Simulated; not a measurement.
(101) slab cut from the bulk of ZrS₂, P-3m1 (No. 164); the slab's formula is ZrS2:

```
CELL_PARAMETERS angstrom
3.62739 0.00000 0.00000
-1.81369 6.66724 0.00000
0.00000 0.00000 25.63776
ATOMIC_POSITIONS crystal
S 0.44088 0.88177 0.29254
Zr 0.61100 0.22200 0.33788
S 0.78112 0.56223 0.38323
S 0.05189 0.10377 0.40061
Zr 0.22200 0.44400 0.44596
S 0.39212 0.78424 0.49131
S 0.66289 0.32577 0.50869
Zr 0.83300 0.66601 0.55404
S 0.00312 0.00624 0.59939
S 0.27389 0.54777 0.61677
Zr 0.44400 0.88801 0.66212
S 0.61412 0.22824 0.70746
```

Computed with DFT PBEsol, scalar-relativistic, plane waves, PAW. Plane waves to 420 eV, a k mesh through Γ of 8×4×1 on the computed 12-atom cell and Gaussian smearing (0.05 eV); no spin polarisation. The cell repeats along c with a dipole correction in the vacuum.

Problem. What forces act on the atoms?

Solution.
```tsv
atom	Fx (eV/Å)	Fy (eV/Å)	Fz (eV/Å)
S1	0.000	2.534	0.821
Zr2	0.000	-3.044	0.614
S3	0.000	-0.047	-0.508
S4	0.000	0.370	-0.970
Zr5	0.000	0.227	0.097
S6	0.000	0.130	0.072
S7	0.000	-0.130	-0.072
Zr8	0.000	-0.227	-0.097
S9	0.000	-0.370	0.970
S10	0.000	0.047	0.508
Zr11	0.000	3.044	-0.614
S12	0.000	-2.534	-0.821
```

Wall time of the runs: PBEsol cell relaxation (3 atoms), 16 s on 2 threads; PBEsol single point (12 atoms), 71 s on one thread. They ran on Arm Neoverse V1. The times give a sense of scale, and aren't a controlled comparison. The hosts were shared, and the program was a development build.
